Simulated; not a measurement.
**Lu₂CdS₄: input and output**

input.yaml

```yaml
crystal:
  lattice:
    - [0.0, 5.499899, 5.499899]
    - [5.499899, 0.0, 5.499899]
    - [5.499899, 5.499899, 0.0]
  atoms:
    - { symbol: S, position: [0.378, 0.378, 0.378] }
    - { symbol: S, position: [0.384, 0.872, 0.872] }
    - { symbol: S, position: [0.378, 0.378, 0.866] }
    - { symbol: S, position: [0.872, 0.384, 0.872] }
    - { symbol: S, position: [0.866, 0.378, 0.378] }
    - { symbol: S, position: [0.872, 0.872, 0.872] }
    - { symbol: S, position: [0.378, 0.866, 0.378] }
    - { symbol: S, position: [0.872, 0.872, 0.384] }
    - { symbol: Lu, position: [0.625, 0.625, 0.625] }
    - { symbol: Lu, position: [0.125, 0.625, 0.625] }
    - { symbol: Lu, position: [0.625, 0.625, 0.125] }
    - { symbol: Lu, position: [0.625, 0.125, 0.625] }
    - { symbol: Cd, position: [0.0, 0.0, 0.0] }
    - { symbol: Cd, position: [0.25, 0.25, 0.25] }
  symmetry: { tolerance: 0.0003 }
kpoints:
  mp_grid: { grid: [4, 4, 4], shift: [0, 0, 0] }
  band_path:
    path:
      - [0.0, 0.0, 0.0]
      - [0.5, 0.0, 0.5]
      - [0.625, 0.25, 0.625]
      - [0.375, 0.375, 0.75]
      - [0.0, 0.0, 0.0]
      - [0.5, 0.5, 0.5]
      - [0.5, 0.25, 0.75]
      - [0.5, 0.0, 0.5]
    npoints: 8
magnetization:
  spin_polarized: false
scf:
  occupations: { method: fermi_dirac }
  lower_state_search: "off"
  max_iter: 200
hamiltonian:
  pseudopotentials: { kind: paw }
  xc: pbe
basis:
  ecutwfc: 420
  fft_grid_basis: typed
output:
  forces: true
  stress: true
  eigenvalues: true
  bader: true
  populations: true
  elf: true
  write_potential: true
  volumetric_format: npy
  dos:
    e_range: [-12, 8]
    de: 0.05
    projected: { site_lists: { Cd: [Cd], Lu: [Lu], S: [S] } }
checkpoint:
  read: saved_state
```

The saved state is an earlier solution for the same cell, perhaps on another mesh. 

Excerpt of what it printed:

```
Lu: projections on atomic orbitals take those of the free atom [Kr 4d10] 4f14 5s2 5p6 5d1 6s2, of charge +0.00 (hamiltonian.pseudopotentials.projection_atoms); the dataset's partial waves leave at most 5.1e-5 of an orbital's norm unspanned inside its sphere
Pseudopotentials: kind: paw
Pseudopotential: S, paw, valence charge 6, recommended cutoff 420 eV (normal), S.paw
Pseudopotential: Lu, paw, valence charge 25, recommended cutoff 420 eV (normal), Lu.paw
Pseudopotential: Cd, paw, valence charge 20, recommended cutoff 420 eV (normal), Cd.paw
Functional definition: PBE
  exchange = pbe_x(kappa = kappa, mu = beta*pi^2/3)
  correlation = pbe_c(beta = beta)
Crystal: 14 atoms, lattice volume = 332.732 Å³
Basis set: ecut = 420 eV, 6423 PW (Γ), exchange–correlation on 108×108×108 points (8 copies of the dense FFT grid, shifted against one another)
Bands: 113, of which v1, the nominal top of the filled ones, is band 94 counted from 1 (93 counted from 0)
Symmetry: 48 space group operations
Space group: Fd-3m (ITA 227), of the structure as read, at distance tolerance 2.1e-3 Å
k-points: 8 of 64
Initial density: read from a saved state, or passed on in memory by an earlier SCF of this step, an earlier step, the calling program or the single point that the run made first
Functional: x = pbe(κ = 0.804, μ = 0.2195), c = pbe(β = 0.0667)
SCF iter   1: F=—  Δρ=5.70e-4  dr2=1.88e-3
SCF iter   2: F=—  Δρ=2.60e-4  dr2=2.99e-4
SCF iter   3: F=—  Δρ=1.21e-4  dr2=6.91e-5
SCF iter   4: F=—  Δρ=9.09e-5  dr2=3.26e-5
SCF iter   5: F=—  Δρ=2.68e-5  dr2=5.24e-6
SCF iter   6: F=—  Δρ=1.10e-5  dr2=6.79e-7
SCF iter   7: F=-82677.6307 eV  Δρ=2.46e-6  dr2=2.85e-8
Free energy (F): -82677.6307 eV
Harris-Foulkes:  -82677.6307 eV  (|F-HF|=3.15e-8)
Internal energy: -82677.6301 eV  (E = F + TS)
E sigma→0 (E₀):  -82677.6304 eV
Entropy (-TS):   -0.0007 eV (-0.049 meV/atom)
Fermi energy:    8.8259 eV
--- Per-component energies (eV) ---
  E_band       = -1337.3854
  E_kinetic    = 3542.0743
  E_local      = -40227.6569  (includes V_loc(G=0)·N_el)
  E_nonlocal   = 2597.0872
  E_hartree    = 17318.8817
  E_xc         = -2009.6412
  E_vxc        = -2184.3602  (∫ρ·V_xc dr)
  E_paw        = -42463.1276  (= ΣΔE_a)
  E_vpaw       = 297.7083  (= ΣTr[D̂ρ^β])
  E_aug_tail   = 0.0002  (compensation charges beyond the density's cutoff)
  E_ewald      = -21435.2477
  E_smearing   = -0.0007  (= −TS)
--- Stress (GPa, compression-positive) ---
        1.4792       0.0000       0.0000
        0.0000       1.4792       0.0000
        0.0000       0.0000       1.4792
  P = ⅓ Tr σ = 1.4792 GPa (14.792 kbar)
```

Origin: a database entry at a rescaled volume.

Time and hardware: the run behind this (14 atoms in its input) took 3.2 min of wall time on one thread (processor not recorded). The program was a development build.
